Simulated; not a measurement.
**MgTl: one input, then a changed one**

The cell is COD entry 1523145, as deposited and not checked against the literature; nothing was relaxed. It is an old determination, and later ones may differ. The listed cell was then made from it by scaling, straining or moving an atom.

First run: DFT, PBE, all-electron PAW with datasets made for the crystal, scalar-relativistic.

Command: `dft run input.yaml --threads 1 --pin off --max-ram 2048MiB --backend cpu --events-out ev --progress --plain --runs-dir out` The run took 6.6 s on 1 thread of Arm Neoverse V2, on a shared host, peak memory 0.45 GiB.

```yaml
crystal:
  lattice:
    - [3.635, -0.054525, -0.054525]
    - [-0.054525, 3.635, -0.054525]
    - [-0.054525, -0.054525, 3.635]
  atoms:
    - { symbol: Mg, position: [0.0, 0.0, 0.0] }
    - { symbol: Tl, position: [0.5, 0.5, 0.5] }
kpoints:
  mp_grid: { grid: [9, 9, 9] }
scf:
  occupations: { method: fermi_dirac, width: 0.05 }
hamiltonian:
  xc: pbe
  pseudopotentials: { kind: all_electron, datasets: crystal }
output:
  forces: true
  stress: true
  eigenvalues: true
  efg: { contact_densities: true }
```

Result: converged; pressure 1.56 GPa; 8 SCF iterations.

No spin–orbit coupling, which matters for the heavy atoms here.

The input is then changed:

```diff
@@ -11,4 +11,5 @@
 scf:
   occupations: { method: fermi_dirac, width: 0.05 }
+  n_extra_bands: 16
 hamiltonian:
   xc: pbe
@@ -19,3 +20,5 @@
   eigenvalues: true
   efg: { contact_densities: true }
+basis:
+  xc_grid: 2
```

Q: What does the second run give?

A: It converged; energy at zero smearing 0.0 meV/atom from the first run; pressure 1.56 GPa; 8 SCF iterations.

The results part of its log:

```
SCF 1 converged in 8 iterations: F = -556227.680705 eV  dr2 = 6.51e-10
  Residual-converged pass: ⟨swp⟩=2.0  Hψ=2186  notcnv=0  max |occ|·‖R‖ = 5.3e-6 eV (tolerance 5.3e-6 eV)  dr2=6.66e-10  dr2_onsite=6.36e-10  max |Δocc| = 1.5e-11
  greatest PAW one-centre occupation: 0.959 electrons in one spin orbital (limit 2), on the Tl atom at site 1 (counted from 0), in its partial waves of l = 2
SCF converged after 8 iterations
Free energy (F): -556227.680705 eV
Harris-Foulkes:  -556227.680705 eV  (|F-HF|=6.98e-10)
Internal energy: -556227.674390 eV  (E = F + TS)
E sigma→0 (E₀):  -556227.677547 eV
Entropy (-TS):   -0.006315 eV (-3.158 meV/atom)
Past the cutoff: the bands carry plane waves up to 1.75 times it, of which those up to 1.5 times it add -0.000356 eV an atom, each by itself; the spheres take 0.000551 eV an atom off the energy for waves past 1.75 times it
By the cutoff:   a pressure is off by up to 0.008 GPa (1.2 times the spheres' own share and the shells' term, over an atom's volume, and 0.004 GPa: a bound that held against runs at twice the plane waves)
Past the cutoffs: a stress includes 0.0020 GPa for waves and charges beyond them, in addition to the slope of what the spheres take
In the spheres:  the bands' charges fall short by 1.4e-6 e at most (sound up to 1e-3)
Fermi energy:    12.359988 eV
--- Per-component energies (eV) ---
  The terms above E_closure are by the made datasets' own strengths, without shells solved beside the bands.
--- Forces (eV/Å), atoms counted from 1 ---
  atom   1  Mg     0.00000000     0.00000000     0.00000000
  atom   2  Tl    -0.00000000    -0.00000000     0.00000000
  max |Σ_I F_I| component: 6.15e-30 eV/Å
--- Stress (GPa, compression-positive) ---
        1.558836       0.167856       0.167856
        0.167856       1.558836       0.167856
        0.167856       0.167856       1.558836
  P = ⅓ Tr σ = 1.5588 GPa (15.588 kbar)
--- PAW observables at the nuclei: V_zz in 10²¹ V/m², potentials from the cell's mean, atoms counted from 1 ---
  atom   1  Mg V_zz =    -0.234699   η = 0.0000   by run symmetry: allowed
            electrostatic potential = -1104.744270 V   contact ρ = 7804.531792 e/Å³
  atom   2  Tl V_zz =    -5.609709   η = 0.0000   by run symmetry: allowed
            electrostatic potential = -17132.369693 V   contact ρ = 15273701.737191 e/Å³
--- Band table (eV; the first three rows and the last of 85) ---
  k-point 0: bands = ["0.5214", "0.5214", "0.8474", "0.8805", "0.8805", "2.7345", "14.5549", "14.8671", "14.8671", "15.7547", "17.5831", "17.5831", "25.2987", "25.2987", "25.9342", "26.6223", "26.6223", "26.6704", "26.6808", "26.9817", "26.9817"]
  k-point 1: bands = ["0.5254", "0.5554", "0.8363", "0.8654", "0.8778", "2.8792", "13.0442", "14.8319", "15.0278", "16.4106", "17.6498", "18.9654", "23.9219", "24.0962", "25.2006", "25.5267", "25.7415", "26.6408", "27.0527", "28.4763", "28.4916"]
  k-point 2: bands = ["0.5355", "0.6367", "0.8017", "0.8277", "0.8782", "3.3158", "10.9297", "15.2903", "15.4911", "16.8692", "17.8417", "21.6009", "22.1384", "22.3338", "23.3316", "23.9147", "26.1575", "26.5532", "27.4946", "30.0688", "30.5610"]
  k-point 84: bands = ["0.5655", "0.5810", "0.5834", "1.0519", "1.0525", "8.2962", "11.8058", "11.9131", "12.1262", "14.1482", "14.4888", "14.9114", "15.6313", "30.2931", "30.4897", "30.9326", "31.4029", "31.5464", "32.6772", "32.8763", "33.2554"]
```
